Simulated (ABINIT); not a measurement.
# MgO (Fm-3m) in ABINIT: further runs

Aim: see how the results for MgO move with the level of theory and the settings. Levels: HCTH407, PBEsol, RPBE+D4, rPW86PBE, BP86. Tasks: band structure, equation of state.

All numbers are computed with ABINIT 10.8.3 (patched build); they aren't measurements. Logs are shortened: lines on timing, memory, paths and dates and some standing lists are left out, and cuts for length are marked. The log counts tension as positive stress, the text compression.

**Measured values to compare with.**

From “Electronic structure of alkaline earth and post-transition metal oxides”, 2009, arxiv:0908.1581, for a bulk crystal of MgO: band gap 7.83 eV.

The runs below are set against these values where they give the same quantity.

### 1 The crystal as given

Symmetry: Fm-3m, No. 225, cubic system. The conventional cell has a = 4.194 Å, b = 4.194 Å, c = 4.194 Å, α = 90.00°, β = 90.00°, γ = 90.00°. Mg (site symmetry m-3m) has 6 O at 2.10 Å as nearest neighbours. O (site symmetry m-3m) is surrounded by 6 Mg at 2.10 Å.

The cell is a database's computed one.

### 2 Band structure, HCTH407

run.abi

```
ndtset 2

pp_dirpath "./"
pseudos "Mg.GGA_PBE-JTH.xml, O.GGA_PBE-JTH.xml"

acell 3*1.0 Angstrom
rprim
     0.0000000000     2.0970013927     2.0970013927
     2.0970013927     0.0000000000     2.0970013927
     2.0970013927     2.0970013927     0.0000000000
ntypat 2
znucl 12 8
natom 2
typat 1 2
xred
     0.0000000000     0.0000000000     0.0000000000
     0.5000000000     0.5000000000     0.5000000000

ecut 23.0
pawecutdg 45.0

ixc 27

occopt 3
tsmear 0.05 eV

nstep 100

iomode 3
prtwf 0
prteig 0
prtebands 0
enunit 1
prtden1 1

kptopt1 1
ngkpt1 11 11 11
nshiftk1 1
shiftk1 0.0 0.0 0.0
nband1 12
tolvrs1 1.0e-9

iscf2 -2
getden2 1
nband2 18
nbdbuf2 4
tolwfr2 1.0e-11
kptopt2 -9
ndivsm2 6
prteig2 1
prtvol2 -3
kptbounds2
     0.0000000000     0.0000000000     0.0000000000
     0.5000000000     0.0000000000     0.5000000000
     0.5000000000     0.2500000000     0.7500000000
     0.3750000000     0.3750000000     0.7500000000
     0.0000000000     0.0000000000     0.0000000000
     0.5000000000     0.5000000000     0.5000000000
     0.6250000000     0.2500000000     0.6250000000
     0.5000000000     0.2500000000     0.7500000000
     0.5000000000     0.5000000000     0.5000000000
     0.3750000000     0.3750000000     0.7500000000
```

Potentials or basis: JTH PAW PBE v2.0.

Started as:

```console
abinit run.abi > log 2>&1
```

run.abo:

```text
.Version 10.8.3 of ABINIT
 DATASET    1 : space group Fm -3 m (#225); Bravais cF (face-center cubic)
================================================================================
 Values of the parameters that define the memory need for DATASET  1.
     intxc =       0    ionmov =       0      iscf =       7    lmnmax =       8
     lnmax =       4     mgfft =      27  mpssoang =       2    mqgrid =    3001
     natom =       2  nloc_mem =       2    nspden =       1   nspinor =       1
    nsppol =       1      nsym =      48    n1xccc =       1    ntypat =       2
    occopt =       3   xclevel =       2
       mpw =         670          nfft =       19683          nkpt =          56
 PAW method is used; the additional fine FFT grid is defined by:
   mgfftf=        36    nfftf =     46656
================================================================================
================================================================================

 DATASET    2 : space group Fm -3 m (#225); Bravais cF (face-center cubic)
================================================================================
 Values of the parameters that define the memory need for DATASET  2.
     intxc =       0    ionmov =       0      iscf =      -2    lmnmax =       8
     lnmax =       4     mgfft =      27  mpssoang =       2    mqgrid =    3001
     natom =       2  nloc_mem =       2    nspden =       1   nspinor =       1
    nsppol =       1      nsym =      48    n1xccc =       1    ntypat =       2
    occopt =       3   xclevel =       2
       mpw =         670          nfft =       19683          nkpt =         103
 PAW method is used; the additional fine FFT grid is defined by:
   mgfftf=        36    nfftf =     46656
================================================================================
================================================================================

--------------------------------------------------------------------------------
------------- Echo of variables that govern the present computation ------------
--------------------------------------------------------------------------------
 -outvars: echo values of preprocessed input variables --------
            acell      1.8897261259E+00  1.8897261259E+00  1.8897261259E+00 Bohr
              amu      2.43050000E+01  1.59994000E+01
             ecut      2.30000000E+01 Hartree
           enunit           1
           getden1          0
           getden2          1
             iscf1          7
             iscf2         -2
              ixc          27
           jdtset        1    2
           kptopt1          1
           kptopt2         -9
         kptrlatt       11    0    0      0   11    0      0    0   11
          kptrlen1     6.16460521E+01
          kptrlen2     3.00000000E+01
            natom           2
            nband1         12
            nband2         18
           nbdbuf1          0
           nbdbuf2          4
           ndtset           2
[... 1025 lines left out ...]
...

 Integrated electronic density in atomic spheres:
 ------------------------------------------------
 Atom  Sphere_radius  Integrated_density
    1        1.90158          8.28903746
    2        1.41465          4.64911431

================================================================================

 ----iterations are completed or convergence reached----

 Mean square residual over all n,k,spin=   32.581E-13; max=  99.873E-13
 reduced coordinates (array xred) for    2 atoms
       0.000000000000      0.000000000000      0.000000000000
       0.500000000000      0.500000000000      0.500000000000

 cartesian coordinates (angstrom) at end:
    1      0.00000000000000     0.00000000000000     0.00000000000000
    2      2.09700139270000     2.09700139270000     2.09700139270000
 length scales=  1.889726125908  1.889726125908  1.889726125908 bohr
              =  1.000000000000  1.000000000000  1.000000000000 angstroms
 Eigenvalues (   eV  ) for nkpt= 103  k points:
 kpt#   1, nband= 18, wtk=  1.00000, kpt=  0.0000  0.0000  0.0000 (reduced coord)
 -67.60746  -34.25198  -34.25198  -34.25198  -11.85767    5.49115    5.49115    5.49115
  10.82262   21.83236   21.83236   21.83236   25.84029   27.38729   27.38729   30.86585
  30.86585   30.86585
 kpt#   2, nband= 18, wtk=  1.00000, kpt=  0.0294  0.0000  0.0294 (reduced coord)
 -67.60737  -34.25264  -34.25221  -34.25221  -11.84521    5.42355    5.47767    5.47767
  10.90019   21.62398   21.86469   21.86469   26.10744   27.17850   27.41393   30.90561
  30.90561   31.04719
 kpt#   3, nband= 18, wtk=  1.00000, kpt=  0.0588  0.0000  0.0588 (reduced coord)
 -67.60707  -34.25457  -34.25288  -34.25288  -11.80822    5.23351    5.43802    5.43802
  11.12056   21.11598   21.96012   21.96012   26.65028   26.79179   27.49373   31.02528
  31.02528   31.49311
 kpt#   4, nband= 18, wtk=  1.00000, kpt=  0.0882  0.0000  0.0882 (reduced coord)
 -67.60662  -34.25773  -34.25398  -34.25398  -11.74789    4.95068    5.37430    5.37430
  11.45417   20.48131   22.11398   22.11398   25.95306   27.62637   27.72028   31.22578
  31.22578   32.05162
 kpt#   5, nband= 18, wtk=  1.00000, kpt=  0.1176  0.0000  0.1176 (reduced coord)
[... 381 lines left out ...]
  16.00407   18.17126   19.10470   23.78609   25.21353   29.64600   33.01736   34.60854
  34.94171   38.75110
 kpt# 101, nband= 18, wtk=  1.00000, kpt=  0.4000  0.4000  0.7000 (reduced coord)
 -67.59701  -34.31065  -34.29350  -34.26962  -10.37527    2.05509    2.91923    4.46974
  16.17760   18.15483   18.75828   24.01953   24.83518   30.08669   33.57865   34.40903
  34.64580   39.68364
 kpt# 102, nband= 18, wtk=  1.00000, kpt=  0.3875  0.3875  0.7250 (reduced coord)
 -67.59678  -34.30776  -34.29716  -34.27113  -10.35272    2.16552    2.78923    4.41638
  16.20195   18.13593   18.54454   24.21174   24.59052   30.62716   33.57477   34.35727
  34.61154   40.70969
 kpt# 103, nband= 18, wtk=  1.00000, kpt=  0.3750  0.3750  0.7500 (reduced coord)
 -67.59664  -34.30834  -34.29656  -34.27242  -10.34207    2.11208    2.87622    4.37333
  16.12746   17.94804   18.56577   24.35801   24.48437   31.23346   33.32176   34.09881
  34.93408   41.40499

== END DATASET(S) ==============================================================
================================================================================

 -outvars: echo values of variables after computation  --------
            acell      1.8897261259E+00  1.8897261259E+00  1.8897261259E+00 Bohr
           etotal1    -7.9987331984E+01
            fcart1    -0.0000000000E+00 -0.0000000000E+00 -0.0000000000E+00
                      -0.0000000000E+00 -0.0000000000E+00 -0.0000000000E+00
            rprim      0.0000000000E+00  2.0970013927E+00  2.0970013927E+00
                       2.0970013927E+00  0.0000000000E+00  2.0970013927E+00
                       2.0970013927E+00  2.0970013927E+00  0.0000000000E+00
           strten1    -3.1275678460E-04 -3.1275678460E-04 -3.1275678460E-04
                       0.0000000000E+00  0.0000000000E+00  0.0000000000E+00
           xangst      0.0000000000E+00  0.0000000000E+00  0.0000000000E+00
                       2.0970013927E+00  2.0970013927E+00  2.0970013927E+00
             xred      0.0000000000E+00  0.0000000000E+00  0.0000000000E+00
                       5.0000000000E-01  5.0000000000E-01  5.0000000000E-01
 Calculation completed.
```

It took 38 s on 1 thread of Arm Neoverse V1, shared host; peak memory 0.11 GiB.

What came out:

* Free energy: -2176.5662 eV
* Pressure: 9.2 GPa
* Band gap on the k mesh: 5.33 eV, direct
* Band gap along the path: 5.33 eV, direct
* Valence electrons inside the program's atomic spheres: Mg 8.29; O 4.65

Levels at the corners of the path, in eV from the valence-band top:
```csv
point,band 4,band 5,band 6,band 7,band 8,band 9,band 10,band 11,band 12,band 13
Γ,-39.74,-17.35,0.00,0.00,0.00,5.33,16.34,16.34,16.34,20.35
X,-39.77,-15.86,-3.95,-1.31,-1.31,9.64,10.69,13.67,19.77,19.77
W,-39.77,-15.80,-2.86,-2.86,-1.71,12.17,12.17,12.88,16.21,22.70
K,-39.76,-15.83,-3.38,-2.61,-1.12,10.64,12.46,13.07,18.87,18.99
Γ,-39.74,-17.35,0.00,0.00,0.00,5.33,16.34,16.34,16.34,20.35
L,-39.75,-16.07,-4.47,-0.65,-0.65,8.46,13.19,16.96,16.96,21.80
U,-39.76,-15.83,-3.38,-2.61,-1.12,10.64,12.46,13.07,18.87,18.99
W,-39.77,-15.80,-2.86,-2.86,-1.71,12.17,12.17,12.88,16.21,22.70
L,-39.75,-16.07,-4.47,-0.65,-0.65,8.46,13.19,16.96,16.96,21.80
K,-39.76,-15.83,-3.38,-2.61,-1.12,10.64,12.46,13.07,18.87,18.99
```

Caveat: the PAW data sets were made with another functional, which shifts forces and pressure a little.

### 3 Equation of state, PBEsol

run.abi

```
# Datasets: one volume each
ndtset 7
getwfk -1
scalecart1 3*0.9795861087
scalecart2 3*0.9864848297
scalecart3 3*0.9932883884
scalecart4 3*1.0000000000
scalecart5 3*1.0066227096
scalecart6 3*1.0131594038
scalecart7 3*1.0196128224

# Pseudopotentials
pp_dirpath "./"
pseudos "Mg.GGA_PBE-JTH.xml, O.GGA_PBE-JTH.xml"

# Structure
acell 2.9656078099 2.9656078099 2.9656078099 Angstrom
rprim
     0.0000000000     0.7071067812     0.7071067812
     0.7071067812     0.0000000000     0.7071067812
     0.7071067812     0.7071067812     0.0000000000
ntypat 2
znucl 12 8
natom 2
typat 1 2
xred
     0.0000000000     0.0000000000     0.0000000000
     0.5000000000     0.5000000000     0.5000000000

# Plane-wave basis
ecut 23.0
pawecutdg 45.0

# k points
kptopt 1
ngkpt 11 11 11
nshiftk 1
shiftk 0.0 0.0 0.0

# Exchange and correlation
ixc -116133

# Bands and occupations
nband 12
occopt 3
tsmear 0.00183747

# SCF cycle
nstep 100
tolvrs 1.0e-9

# Output
iomode 3
prtwf 1
prtden 0
prteig 0
prtebands 0
enunit 2
```

Potentials or basis: JTH PAW PBE v2.0.

Started as:

```console
abinit run.abi > log 2>&1
```

It took 1.8 min on 1 thread of Arm Neoverse V1, shared host; peak memory 0.13 GiB.

Results (log left out):

```
Equilibrium volume                      : 9.38 Å³/atom
Bulk modulus                            : 158 GPa
Pressure derivative of the bulk modulus : 4.1
```

Energy against volume, from the lowest point:
| volume (Å³/atom) | energy (meV/atom) |
| --- | --- |
| 8.668 | 30.59 |
| 8.853 | 16.24 |
| 9.037 | 6.66 |
| 9.221 | 1.37 |
| 9.406 | 0.00 |
| 9.590 | 2.15 |
| 9.775 | 7.47 |

Caveat: pressures at fixed basis lie under the slope of the energies; the PAW data sets were made with another functional, which shifts forces and pressure a little.

### 4 Equation of state, RPBE+D4

run.py

```python
import json, os
import numpy as np
from ase.eos import EquationOfState
from ase.units import GPa
from ase.calculators.mixing import SumCalculator
from dftd4.ase import DFTD4
from ase.calculators.abinit import Abinit, AbinitProfile
from ase import Atoms

atoms = Atoms(['Mg', 'O'],
              cell=[[0.0, 2.0970013927, 2.0970013927], [2.0970013927, 0.0, 2.0970013927], [2.0970013927, 2.0970013927, 0.0]],
              scaled_positions=[[0.0, 0.0, 0.0], [0.5, 0.5, 0.5]],
              pbc=True)

profile = AbinitProfile(command='abinit', pp_paths=[os.path.abspath('pseudos')])
params = dict(
    pps='pawxml', xc='PBE',
    ecut=625.8619,
    pawecutdg=1224.5124,
    kptopt=1,
    ngkpt=[11, 11, 11],
    nshiftk=1,
    shiftk=[0.0, 0.0, 0.0],
    ixc=15,
    nband=12,
    occopt=3,
    tsmear=0.05,
    nstep=100,
    tolvrs=1e-09,
    prtwf=0,
    prtden=0,
)

cell0 = atoms.cell.copy()
volumes, energies = [], []
for i, x in enumerate([0.94, 0.96, 0.98, 1.0, 1.02, 1.04, 1.06]):
    atoms.set_cell(cell0 * x ** (1 / 3), scale_atoms=True)
    atoms.calc = SumCalculator([Abinit(profile=profile, directory=f'v{i}', **params), DFTD4(method='rpbe')])
    volumes.append(atoms.get_volume() / len(atoms))
    dft, disp = atoms.calc.mixer.calcs
    energies.append((dft.get_property('free_energy', atoms) + disp.get_property('energy', atoms)) / len(atoms))
    print(f'{x:5.2f} {volumes[-1]:10.5f} A^3/atom {energies[-1]:14.6f} eV/atom', flush=True)
    json.dump(dict(volumes=volumes, energies=energies), open('results.json', 'w'))
v0, e0, b0 = EquationOfState(volumes, energies, eos='sjeos').fit()
print(f'V0 {v0:.4f} A^3/atom  E0 {e0:.6f} eV/atom  B0 {b0 / GPa:.2f} GPa')
```

Started as:

```console
python run.py
```

Run time: 2.2 min. Hardware: 1 thread of Arm Neoverse V1, shared host; peak memory 0.11 GiB.

It converged, with:

```
Equilibrium volume                      : 9.46 Å³/atom
Bulk modulus                            : 147 GPa
Pressure derivative of the bulk modulus : 5.1 (rough: it moves with the points fitted)
```

Energy against volume, from the lowest point:
| volume (Å³/atom) | energy (meV/atom) |
| --- | --- |
| 8.668 | 36.26 |
| 8.853 | 20.29 |
| 9.037 | 9.50 |
| 9.221 | 2.78 |
| 9.406 | 0.00 |
| 9.590 | 0.58 |
| 9.775 | 4.31 |

Caveat: pressures at fixed basis lie under the slope of the energies; the log and the count of SCF iterations are those of the last ABINIT call alone; the PAW data sets were made with another functional, which shifts forces and pressure a little.

### 5 Equation of state, rPW86PBE

run.abi, as its differences from that of step 3:

```diff
@@ -16,7 +16,7 @@
 # Structure
-acell 2.9656078099 2.9656078099 2.9656078099 Angstrom
+acell 3*1.0 Angstrom
 rprim
-     0.0000000000     0.7071067812     0.7071067812
-     0.7071067812     0.0000000000     0.7071067812
-     0.7071067812     0.7071067812     0.0000000000
+     0.0000000000     2.0970013927     2.0970013927
+     2.0970013927     0.0000000000     2.0970013927
+     2.0970013927     2.0970013927     0.0000000000
 ntypat 2
@@ -40,3 +40,3 @@
 # Exchange and correlation
-ixc -116133
+ixc -144130
 
@@ -45,3 +45,3 @@
 occopt 3
-tsmear 0.00183747
+tsmear 0.05 eV
```

Started as:

```console
abinit run.abi > log 2>&1
```

It took 1.8 min on 1 thread of Arm Neoverse V1, shared host; peak memory 0.13 GiB.

The run converged. Its results:

| Property | Result |
| --- | --- |
| Equilibrium volume | 9.82 Å³/atom (rough: see the caveat) |
| Bulk modulus | 145 GPa (rough) |

Energy against volume, from the lowest point:
| volume (Å³/atom) | energy (meV/atom) |
| --- | --- |
| 8.668 | 75.49 |
| 8.853 | 51.36 |
| 9.037 | 32.46 |
| 9.221 | 18.26 |
| 9.406 | 8.40 |
| 9.590 | 2.44 |
| 9.775 | 0.00 |

Caveat: pressures at fixed basis lie under the slope of the energies; the minimum lies near or beyond the end of the volumes run; the PAW data sets were made with another functional, which shifts forces and pressure a little.

(Part 1 of 2 ends here.)
